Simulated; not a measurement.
Predict the output of the script below (unnamed code through its Python package).

Contents of `hfbe2.cif`:
```cif
data_HfBe2
_cell_length_a 3.779501
_cell_length_b 3.779501
_cell_length_c 3.169958
_cell_angle_alpha 90.00000
_cell_angle_beta 90.00000
_cell_angle_gamma 120.00000
_symmetry_space_group_name_H-M 'P 1'
_symmetry_Int_Tables_number 1
loop_
_symmetry_equiv_pos_as_xyz
'x, y, z'
loop_
_atom_site_label
_atom_site_type_symbol
_atom_site_fract_x
_atom_site_fract_y
_atom_site_fract_z
Hf1 Hf    0.000000    0.000000    0.000000
Be2 Be    0.333333    0.666667    0.500000
Be3 Be    0.666667    0.333333    0.500000
```

Script `run_slab.py`:
```python
"""A surface of HfBe2: energy and work function."""

import logging
import sys
import warnings

import dft
from ase.build import surface
from ase.io import read
import numpy as np

logging.basicConfig(stream=sys.stdout, format="%(levelname)s:%(name)s:%(message)s")
logger = logging.getLogger("hfbe2")
logger.setLevel(logging.INFO)

warnings.simplefilter("ignore", dft.DeckWarning)

atoms = read("hfbe2.cif")
# Miller indices count the vectors of the cell as typed
slab = surface(atoms, (0, 0, 1), 3, vacuum=6.0)
slab.pbc = True

print(slab.get_chemical_formula(), "area {:.3f} A^2, cell height {:.2f} A".format(np.linalg.norm(np.cross(slab.cell[0], slab.cell[1])), slab.cell[2, 2]))


def prepared(structure):
    return (
        dft.Crystal.from_ase(structure).calculation()
        .functional("PBE")
        .occupations("fermi_dirac", width=0.15)
    )


calculation = prepared(slab).kpoints(5, 5, 1).electric_field(axis=3, dipole_correction=True).potential().forces()
outcome = calculation.run(threads=1, backend="cpu")
rep = outcome.report

logger.info(f"slab free energy {rep['free_energy_ev']:.4f} eV, Fermi level {rep['fermi_energy_ev']:.3f} eV")
face = rep["work_function"]
print("work function (eV), upper and lower face:", *(round(face[k], 3) for k in ("phi_plus_ev", "phi_minus_ev") if face.get(k) is not None))
logger.info(f"dipole {face['dipole_moment_e_ang']:+.4f} e A")

# surface energy from the bulk energy at the same settings
bulk = prepared(atoms).kpoints(7, 7, 7).run(threads=1, backend="cpu").report
excess = rep["free_energy_ev"] - bulk["free_energy_ev"] * len(slab) / len(atoms)
area = np.linalg.norm(np.cross(slab.cell[0], slab.cell[1]))
logger.info(f"mean surface energy {excess / (2 * area) * 16.02177:.3f} J/m^2 ({1000 * excess / (2 * area):.1f} meV/A^2)")

logger.info("z (A) and force along z (eV/A)")
for site, force in sorted(zip(outcome.lattice.sites, rep["forces_ev_ang"]), key=lambda pair: pair[0].position_ang[2]):
    logger.info(f"{site.symbol:3s} {site.position_ang[2]:8.3f} {force[2]:9.4f}")
```

```console
$ python run_slab.py
Be6Hf3 area 12.371 A^2, cell height 19.92 A
RunWarning: efield: at this solve's end the planar-averaged density reaches 2.86e-4 e/Å³ inside the ramp window [0.8998, 0.1002] (bound 1e-5 e/Å³); the window's nearer edge stands 4.00 Å from this solve's nearest atom along the axis. Its work functions, free energy, forces, stress, dipole, levels and responses can be off, and this figure does not tell by how much. The cell may have no vacuum along `efield.axis`. A short vacuum, a low `basis.ecutwfc` or `basis.ecutrho_ratio` and negative [...]
RunWarning: The output density's exchange-correlation potential varies sharply where the density is thin. Do not read a vacuum level from v_tot or v_xc, or from such a field of the output density. On a cell that repeats whose density bears no net charge and no dipole along the vacuum's axis use v_es (v_loc + v_h of the components); under efield.dipole_correction with no amplitude use v_es + v_field, which holds any external_charges[].barrier, or the levels of the report's work_function block, [...]
INFO:hfbe2:slab free energy -47718.7440 eV, Fermi level 4.595 eV
work function (eV), upper and lower face: 4.433 3.669
INFO:hfbe2:dipole -0.0520 e A
INFO:hfbe2:mean surface energy 2.352 J/m^2 (146.8 meV/A^2)
INFO:hfbe2:z (A) and force along z (eV/A)
INFO:hfbe2:Hf     6.000    0.6693
INFO:hfbe2:Be     7.585   -0.2850
INFO:hfbe2:Be     7.585   -0.2850
INFO:hfbe2:Hf     9.170   -0.0441
INFO:hfbe2:Be    10.755   -0.1241
INFO:hfbe2:Be    10.755   -0.1241
INFO:hfbe2:Hf    12.340    1.0849
INFO:hfbe2:Be    13.925   -0.4459
INFO:hfbe2:Be    13.925   -0.4459
```
(Warnings from the package without file and line, shortened.)

Caveats:
- Absolute energies stand on the zero of these potentials, so only differences at equal settings mean something. A total without «per atom» is that of the cell as typed.
- Spin is left out of this run.
- The density doesn't vanish in the vacuum (a short gap or a low cutoff), which blurs the vacuum level.
- For a metal this k-point mesh is coarse: on a finer one energies can move by several to tens of meV an atom and pressures by half a GPa or more, differences at one mesh by less.
- The zero of the levels is a convention of the potentials, so an absolute Fermi energy is no work function.
- The smearing is wide enough that free energy and stress hold a thermal part of the electrons.
- Spin-orbit coupling, which matters for elements this heavy, is left out.
- The structure comes from a database of computed cells and needn't be a stable or known phase.
- The slab is thin and cut from the structure as given; a cut can leave two unlike or polar faces, and the surface energy is then their mean. Miller indices refer to the vectors of the cell as typed, and the lattice isn't relaxed for this functional, so relaxation and surface energy can hold strain.
- The script silences the warnings on its input, which a real study should read.
- It ran for 12 s on 1 thread of Arm Neoverse V2 (shared host), peak memory 0.56 GiB.

(Lines on the test bed's own set-up are left out of the output.)
